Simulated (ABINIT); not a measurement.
# CaC2 (I4/mmm) in ABINIT: notebook, part 2 of 2

ABINIT 10.8.3 (patched build).

**3. G0W0 quasiparticle levels, LDA (cell relaxed at zero pressure by an earlier run)**

run.abi reads:

```
# Datasets
ndtset 4

# Pseudopotentials
pp_dirpath "./"
pseudos "Ca.upf, C.upf"

# Structure
acell 7.771886879 7.771886879 7.771886879
rprim
    -0.4569994729     0.4569994729     0.7630877824
     0.4569994729    -0.4569994729     0.7630877824
     0.4569994729     0.4569994729    -0.7630877824
ntypat 2
znucl 20 6
natom 3
typat 1 2 2
chkprim 0
chksymtnons 0
tolsym 1.0e-6
xred
            0.0            0.0            0.0
   0.4001313900   0.4001313900            0.0
   0.5998686100   0.5998686100            0.0

# Plane-wave basis
ecut 41.0
ecutsm 0.5

# k points
kptopt 1
ngkpt 4 4 4
nshiftk 1
shiftk 0.0 0.0 0.0
istwfk *1

# Exchange and correlation
ixc 7

# Bands and occupations
occopt 1

# SCF cycle
nstep 80
diemac 6.0

# Output
iomode 3
prteig 0
prtebands 0

# Dataset 1: ground state
nband1 9
tolvrs1 1.0e-12
prtden1 1
prtwf1 0

# Dataset 2: empty bands at fixed density
iscf2 -2
getden2 1
nband2 120
nbdbuf2 10
tolwfr2 1.0e-12
nstep2 120
prtden2 0

# Dataset 3: screening
optdriver3 3
getwfk3 2
nband3 110
ecuteps3 6.0
ecutwfn3 25.0
inclvkb3 2
gwcalctyp3 2
nfreqim3 4
nfreqre3 10
freqremax3 30.0 eV

# Dataset 4: self-energy
optdriver4 4
getwfk4 2
nband4 110
ecuteps4 6.0
ecutsigx4 41.0
ecutwfn4 41.0
symsigma4 1
getscr4 3
gwcalctyp4 2
gw_qprange4 0
```

Potentials or basis: PseudoDojo NC SR LDA v0.4.1 standard.

The run is started by

```
$ abinit run.abi > log 2>&1
```

run.abo:

```text
.Version 10.8.3 of ABINIT
 DATASET    1 : space group I4/m m m (#139); Bravais tI (body-center tetrag.)
================================================================================
 Values of the parameters that define the memory need for DATASET  1.
     intxc =       0    ionmov =       0      iscf =       7    lmnmax =       6
     lnmax =       6     mgfft =      48  mpssoang =       3    mqgrid =    3001
     natom =       3  nloc_mem =       1    nspden =       1   nspinor =       1
    nsppol =       1      nsym =      16    n1xccc =    2501    ntypat =       2
    occopt =       1   xclevel =       1
       mpw =        3772          nfft =      110592          nkpt =          13
================================================================================
================================================================================
[... 25 lines left out ...]
 DATASET    4 : space group I4/m m m (#139); Bravais tI (body-center tetrag.)
================================================================================
 Values of the parameters that define the memory need for DATASET  4.
     intxc =       0    ionmov =       0      iscf =       7    lmnmax =       6
     lnmax =       6     mgfft =      48  mpssoang =       3    mqgrid =    3001
     natom =       3  nloc_mem =       1    nspden =       1   nspinor =       1
    nsppol =       1      nsym =      16    n1xccc =    2501    ntypat =       2
    occopt =       1   xclevel =       1
       mpw =        3772          nfft =      110592          nkpt =          13
================================================================================
================================================================================

--------------------------------------------------------------------------------
------------- Echo of variables that govern the present computation ------------
--------------------------------------------------------------------------------
 -outvars: echo values of preprocessed input variables --------
            acell      7.7718868790E+00  7.7718868790E+00  7.7718868790E+00 Bohr
              amu      4.00780000E+01  1.20110000E+01
          chkprim           0
      chksymtnons           0
           diemac      6.00000000E+00
             ecut1     4.10000000E+01 Hartree
             ecut2     4.10000000E+01 Hartree
             ecut3     2.50000000E+01 Hartree
             ecut4     4.10000000E+01 Hartree
          ecuteps1     0.00000000E+00 Hartree
          ecuteps2     0.00000000E+00 Hartree
          ecuteps3     6.00000000E+00 Hartree
[... 711 lines left out ...]
spin       : 1
KS_gap     :    3.020
QP_gap     :    5.137
Delta_QP_KS:    2.117
data: !SigmaeeData |
     Band     E0 <VxcDFT>   SigX SigC(E0)      Z dSigC/dE  Sig(E)    E-E0       E
        9   3.553 -15.071 -18.929   2.930   0.743  -0.346 -15.760  -0.689   2.865
        9   0.000   0.000   0.000  -0.000   0.000   0.000  -0.000  -0.000  -0.000
       10   6.573 -11.080  -5.351  -3.964   0.809  -0.236  -9.652   1.429   8.002
       10   0.000   0.000   0.000  -0.001   0.000   0.000  -0.000  -0.000  -0.000
...

--- !SelfEnergy_ee
iteration_state: {dtset: 4, }
kpoint     : [   0.500,    0.500,    0.000, ]
spin       : 1
KS_gap     :    2.033
QP_gap     :    3.888
Delta_QP_KS:    1.855
data: !SigmaeeData |
     Band     E0 <VxcDFT>   SigX SigC(E0)      Z dSigC/dE  Sig(E)    E-E0       E
        9   2.390 -14.263 -18.564   3.245   0.711  -0.407 -15.013  -0.750   1.640
        9   0.000   0.000   0.000   0.003   0.000   0.000   0.002   0.002   0.002
       10   4.423 -10.959  -6.436  -3.136   0.797  -0.255  -9.854   1.105   5.528
       10   0.000   0.000   0.000   0.000   0.000   0.000   0.000   0.000   0.000
...

== END DATASET(S) ==============================================================
================================================================================

 -outvars: echo values of variables after computation  --------
            acell      7.7718868790E+00  7.7718868790E+00  7.7718868790E+00 Bohr
           etotal1    -5.0729223212E+01
           etotal3     0.0000000000E+00
           etotal4     0.0000000000E+00
            fcart1     2.0350582479E-20  1.1315564374E-20 -1.8070036208E-20
                      -1.4853657729E-20 -2.3888675833E-20  2.5207431662E-04
                      -5.4969247494E-21  1.2573111459E-20 -2.5207431662E-04
            fcart3     0.0000000000E+00  0.0000000000E+00  0.0000000000E+00
                       0.0000000000E+00  0.0000000000E+00  0.0000000000E+00
                       0.0000000000E+00  0.0000000000E+00  0.0000000000E+00
            fcart4     0.0000000000E+00  0.0000000000E+00  0.0000000000E+00
                       0.0000000000E+00  0.0000000000E+00  0.0000000000E+00
                       0.0000000000E+00  0.0000000000E+00  0.0000000000E+00
            rprim     -4.5699947290E-01  4.5699947290E-01  7.6308778240E-01
                       4.5699947290E-01 -4.5699947290E-01  7.6308778240E-01
                       4.5699947290E-01  4.5699947290E-01 -7.6308778240E-01
           strten1    -1.0155250525E-06 -1.0155250525E-06  1.7044061343E-07
                       0.0000000000E+00  0.0000000000E+00  0.0000000000E+00
           strten3     0.0000000000E+00  0.0000000000E+00  0.0000000000E+00
                       0.0000000000E+00  0.0000000000E+00  0.0000000000E+00
           strten4     0.0000000000E+00  0.0000000000E+00  0.0000000000E+00
                       0.0000000000E+00  0.0000000000E+00  0.0000000000E+00
           xangst      0.0000000000E+00  0.0000000000E+00  0.0000000000E+00
                       6.2349048315E-18 -2.9097365798E-17  2.5115089035E+00
                       2.7819673019E-16 -3.1247165343E-16  3.7652016127E+00
             xred      0.0000000000E+00  0.0000000000E+00  0.0000000000E+00
                       4.0013139000E-01  4.0013139000E-01 -6.0820456956E-18
                       5.9986861000E-01  5.9986861000E-01 -9.1180756836E-18
 Calculation completed.
```

What came out:

```yaml
Band_gap_on_the_k_mesh_mean-field_level: 0.87 eV, indirect (least direct gap 2.03 eV)
Quasiparticle_gap: 2.66 eV
Least_direct_quasiparticle_gap: 3.89 eV
```

Quasiparticle levels (energies in eV):
```tsv
k	band	e ks	vxc	sigma x	sigma c	z	e qp	e qp imag
[0.5, 0.5, 0.5]	9	3.553	-15.071	-18.929	2.93	0.743	2.865	-0
[0.5, 0.5, 0.5]	10	6.573	-11.08	-5.351	-3.964	0.809	8.002	-0
[0.5, 0.5, 0.0]	9	2.39	-14.263	-18.564	3.245	0.711	1.64	0.002
[0.5, 0.5, 0.0]	10	4.423	-10.959	-6.436	-3.136	0.797	5.528	0
```

Caveat: the k mesh is coarse (spacing up to 0.59 Å⁻¹), so the values aren't converged; the k mesh is coarse for a many-body step; the sums over empty bands aren't extrapolated, so the gap can lie some tenths of an eV under the converged one, most of all in nitrides and oxides. A k mesh can miss the band edges.

**4. One-shot levels of the hybrid HSE06, LDA**

run.abi reads:

```
# Datasets
ndtset 3

# Pseudopotentials
pp_dirpath "./"
pseudos "Ca.upf, C.upf"

# Structure
acell 3*1.0
rprim
    -3.6552945961     3.6552945961     6.0511132689
     3.6552945961    -3.6552945961     6.0511132689
     3.6552945961     3.6552945961    -6.0511132689
ntypat 2
znucl 20 6
natom 3
typat 1 2 2
xred
            0.0            0.0            0.0
   0.4021072800   0.4021072800            0.0
   0.5978927200   0.5978927200            0.0

# Plane-wave basis
ecut 843.552974 eV

# k points
kptopt 1
ngkpt 6 6 6
nshiftk 1
shiftk 0.0 0.0 0.0
istwfk *1

# Exchange and correlation
ixc 7

# Bands and occupations
occopt 1

# SCF cycle
nstep 80
diemac 6.0

# Output
iomode 3
prteig 0
prtebands 0

# Dataset 1: ground state
nband1 9
tolvrs1 1.0e-12
prtden1 1
prtwf1 0

# Dataset 2: empty bands at fixed density
iscf2 -2
getden2 1
nband2 21
nbdbuf2 4
tolwfr2 1.0e-12
nstep2 120
prtden2 0

# Dataset 3: self-energy
optdriver3 4
getwfk3 2
nband3 17
ecutsigx3 31.0
ecutwfn3 31.0
symsigma3 1
gwcalctyp3 15
ixc_sigma3 -428
getden3 1
fftgw3 01
gw_qprange3 -13
```

Potentials or basis: PseudoDojo NC SR LDA v0.4.1 standard.

The run is started by

```
$ abinit run.abi > log 2>&1
```

run.abo:

```text
.Version 10.8.3 of ABINIT
 DATASET    1 : space group I4/m m m (#139); Bravais tI (body-center tetrag.)
================================================================================
 Values of the parameters that define the memory need for DATASET  1.
     intxc =       0    ionmov =       0      iscf =       7    lmnmax =       6
     lnmax =       6     mgfft =      40  mpssoang =       3    mqgrid =    3001
     natom =       3  nloc_mem =       1    nspden =       1   nspinor =       1
    nsppol =       1      nsym =      16    n1xccc =    2501    ntypat =       2
    occopt =       1   xclevel =       1
       mpw =        2686          nfft =       64000          nkpt =          30
================================================================================
================================================================================
[... 13 lines left out ...]
 DATASET    3 : space group I4/m m m (#139); Bravais tI (body-center tetrag.)
================================================================================
 Values of the parameters that define the memory need for DATASET  3.
     intxc =       0    ionmov =       0      iscf =       7    lmnmax =       6
     lnmax =       6     mgfft =      40  mpssoang =       3    mqgrid =    3001
     natom =       3  nloc_mem =       1    nspden =       1   nspinor =       1
    nsppol =       1      nsym =      16    n1xccc =    2501    ntypat =       2
    occopt =       1   xclevel =       2
       mpw =        2686          nfft =       64000          nkpt =          30
================================================================================
================================================================================
[... 1343 lines left out ...]
   Fundamental gap    =   2.7762 [eV], Top of valence bands at :   0.5000  0.5000  0.5000
                                       Bottom of conduction at :   0.5000  0.5000  0.0000

 writing QP data on file : runo_DS3_QPS

 Convergence of QP corrections
 >>>>> For spin  1 <<<<<

== END DATASET(S) ==============================================================
================================================================================

 -outvars: echo values of variables after computation  --------
            acell      1.0000000000E+00  1.0000000000E+00  1.0000000000E+00 Bohr
           etotal1    -5.0724809037E+01
           etotal3     0.0000000000E+00
            fcart1     2.8912057933E-19 -2.8912057933E-19 -5.2146497358E-31
                      -8.7644643684E-19 -1.4546875955E-18 -6.5574670837E-03
                       5.8732585751E-19  1.7438081748E-18  6.5574670837E-03
            fcart3     0.0000000000E+00  0.0000000000E+00  0.0000000000E+00
                       0.0000000000E+00  0.0000000000E+00  0.0000000000E+00
                       0.0000000000E+00  0.0000000000E+00  0.0000000000E+00
            rprim     -3.6552945961E+00  3.6552945961E+00  6.0511132689E+00
                       3.6552945961E+00 -3.6552945961E+00  6.0511132689E+00
                       3.6552945961E+00  3.6552945961E+00 -6.0511132689E+00
           strten1     1.8672078114E-04  1.8672078114E-04  2.0687342195E-04
                       0.0000000000E+00  0.0000000000E+00  0.0000000000E+00
           strten3     0.0000000000E+00  0.0000000000E+00  0.0000000000E+00
                       0.0000000000E+00  0.0000000000E+00  0.0000000000E+00
           xangst      0.0000000000E+00  0.0000000000E+00  0.0000000000E+00
                       3.8719148130E-17 -1.8986798674E-17  2.5751844822E+00
                       1.1344377451E-16 -8.4103773281E-17  3.8290379984E+00
             xred      0.0000000000E+00  0.0000000000E+00  0.0000000000E+00
                       4.0210728000E-01  4.0210728000E-01  5.1006471999E-18
                       5.9789272000E-01  5.9789272000E-01  7.5841447788E-18
 Calculation completed.
```

What came out:

- Band gap on the k mesh: 1.18 eV, indirect (least direct gap 2.23 eV)
- Band gap of the one-shot hybrid: 2.78 eV
- Direct band gap of the one-shot hybrid: 3.88 eV

Caveat: Libxc's HSE differs a little from that of other programs; this build's HSE levels may be imprecise. A k mesh can miss the band edges.
